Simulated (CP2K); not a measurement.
The system is MnS.

```
Mn S
1.0
     3.68332    0.00000    0.00000
     1.84166    3.18985    0.00000
     1.84166    1.06328    3.00742
Mn S
1 1
Direct
  0.00000 0.00000 0.00000
  0.50000 0.50000 0.50000
```

Program: CP2K 2026.2. Alike in all runs: task band structure; spin collinear, ferromagnetic start; cell as given; k mesh 9 × 9 × 9.

**Question.** Order these runs on this cell by their pressure, lowest first.
A. level r2SCAN; potentials or basis POTENTIAL_UZH Mn GTH-SCAN-q15, S GTH-SCAN-q6; TZVP-MOLOPT-SR-GTH, TZVP-MOLOPT-SCAN-GTH basis; smearing fermi-dirac 0.0259 eV; EPS_DEFAULT 1.0E-10; NGRIDS 4; points a segment of the path (NPOINTS) 6; bands added on the path 4; CUTOFF of the grids 750 Ry
B. level PBEsol; potentials or basis GTH_POTENTIALS Mn GTH-PBE-q15; POTENTIAL_UZH S GTH-PBE-q6; TZVP-MOLOPT-SR-GTH, TZVP-MOLOPT-PBE-GTH basis; smearing fermi-dirac 0.1 eV; EPS_DEFAULT 1.0E-9; NGRIDS 5; points a segment of the path (NPOINTS) 10; bands added on the path 2; CUTOFF of the grids 500 Ry
C. level LDA; potentials or basis GTH_POTENTIALS Mn GTH-PADE-q15, S GTH-PADE-q6; TZVP-MOLOPT-SR-GTH, TZVP-MOLOPT-PBE-GTH basis; smearing fermi-dirac 0.05 eV; EPS_DEFAULT 1.0E-9; NGRIDS 5; points a segment of the path (NPOINTS) 8; bands added on the path 2; CUTOFF of the grids 500 Ry

**Answer.** C (-10.2 GPa), B (-6.0 GPa), A (1.1 GPa).

Caveats: the basis of atomic orbitals isn't converged, which shifts pressures, moduli and gaps; a cell with one magnetic atom can't hold antiferromagnetic order, which such compounds often take; the potentials were made for another functional, which shifts forces and pressure (some runs).

Runs at the PBE level aren't shown here.

Wall time of the runs with 2 atoms in the input: LDA band structure, 56 s; PBEsol band structure, 56 s; r2SCAN band structure, 2.5 min. They ran on one thread of Arm Neoverse V2. Launch command: `OMP_NUM_THREADS=1 cp2k.psmp -i mns_bands.inp -o mns_bands.out`. This isn't a like-for-like benchmark. The hosts were shared with other jobs.
